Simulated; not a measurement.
## AlN: the effect of functional

Crystal: AlN.

```
CELL_PARAMETERS angstrom
3.37708 0.00000 0.00000
-1.68854 2.92463 0.00000
0.00000 0.00000 4.26969
ATOMIC_POSITIONS crystal
Al 0.66667 0.33333 0.25000
Al 0.33333 0.66667 0.75000
N 0.66667 0.33333 0.75000
N 0.33333 0.66667 0.25000
```

Measurements of this composition are mostly on another form, of space group No. 186.

The cell isn't the ideal one: volume scaled by 1.06.

Alike in all runs:

* Program: an electronic-structure code
* Task: single point
* Potentials or basis: all-electron LAPW, scalar-relativistic
* Cutoff: 324 eV (chosen from the basis error)
* Basis error allowed: 0.002 eV/atom
* k mesh: 9 × 9 × 7
* Occupations: fermi-dirac, width 0.05 eV
* Spin: no spin polarisation

Question: One run gave: gap on the mesh 3.39 eV; pressure -15.6 GPa. Which functional did it use?
A. PBEsol
B. r2SCAN
C. LDA

Answer: B.

```csv
functional,gap on the mesh (eV),pressure (GPa)
LDA,2.84,-18.5
PBEsol,2.75,-13.9
r2SCAN,3.39,-15.6
```

Caveats: an odd mesh through Γ misses points on the zone boundary, where band edges often lie (some runs).

Wall time of the runs with 4 atoms in the input: PBEsol single point, 3.7 s; LDA single point, 3.8 s; r2SCAN single point, 4.5 s. They ran on 2 threads of Intel Xeon 6975P-C (Granite Rapids). Each time covers all that its run computed. The hosts were shared with other jobs. The program was a development build.
